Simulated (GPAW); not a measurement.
Runs of GPAW 26.7.0 on SiC (Moissanite 3C). Symmetry: F-43m, No. 216, cubic system. Conventional cell: a = 4.358 Å, b = 4.358 Å, c = 4.358 Å, α = 90.00°, β = 90.00°, γ = 90.00°. Si (site symmetry -43m) has 4 C at 1.89 Å as nearest neighbours. Around C (site symmetry -43m) lie 4 Si at 1.89 Å. 

```tsv
task	level	potentials or basis	cell	k mesh	cutoff (eV)	smearing	valence bands	conduction bands	integrate gamma	bse mode	direction	other keys	mesh quality	gap on the mesh (eV)	pressure (GPa)
band structure	optPBE-vdW	GPAW PAW data sets (gpaw-data 1.2.1), pw	as given	10 × 10 × 10	800	fermi-dirac 0.05 eV	-	-	-	-	-	-	not flagged	1.53	-
relaxation of cell and atoms	PBEsol+D3(BJ)	PAW data sets generated in the run's folder for this functional, pw	relaxed from: volume scaled by 0.96	10 × 10 × 10	800	improved-tetrahedron-method	-	-	-	-	-	-	not flagged	1.23	0.1
band structure	LDA	the program's PAW data sets (release 1.2.1) made for this functional, pw	as given	10 × 10 × 10	800	fermi-dirac 0.05 eV	-	-	-	-	-	-	not flagged	1.31	-3.3
band structure	vdW-DF-cx	GPAW PAW data sets (gpaw-data 1.2.1), pw	as given	10 × 10 × 10	800	fermi-dirac 0.05 eV	-	-	-	-	-	-	not flagged	1.33	-
single point	PBE0-1/3	GPAW PAW data sets (gpaw-data 1.2.1), pw	as given	5 × 5 × 5	600	fermi-dirac 0.05 eV	-	-	-	-	-	-	coarse	(b)	-
single point	LDA	the program's PAW data sets (release 1.2.1) made for this functional, pw	as given	8 × 8 × 8	650	fermi-dirac 0.05 eV	-	-	-	-	-	-	not flagged	1.31	(a)
```

Alike in all rows: no spin polarisation.

Task: Estimate the missing entries.

Result: (a) -3.2; (b) 4.03.

Caveats: some runs use coarse meshes; the PAW data sets were made with another functional, which shifts forces and pressure a little (some runs); the real-space grid changes only in steps as the cell moves (some runs); an odd mesh through Γ misses points on the zone boundary, where band edges often lie (some runs); the cutoff is short for stress and forces, so pressures can be off by a GPa or more (some runs).

Runs at the PBE level aren't shown here.

Wall-clock times with 2 atoms in the input: LDA single point, 2.6 s; optPBE-vdW band structure, 17 s; vdW-DF-cx band structure, 18 s; LDA band structure, 21 s; PBEsol+D3(BJ) cell relaxation, 27 s; PBE0-1/3 single point, 16 min. They ran on one thread of various AMD EPYC and Arm Neoverse processors. Each time covers all that its run computed. The hosts were shared with other jobs.
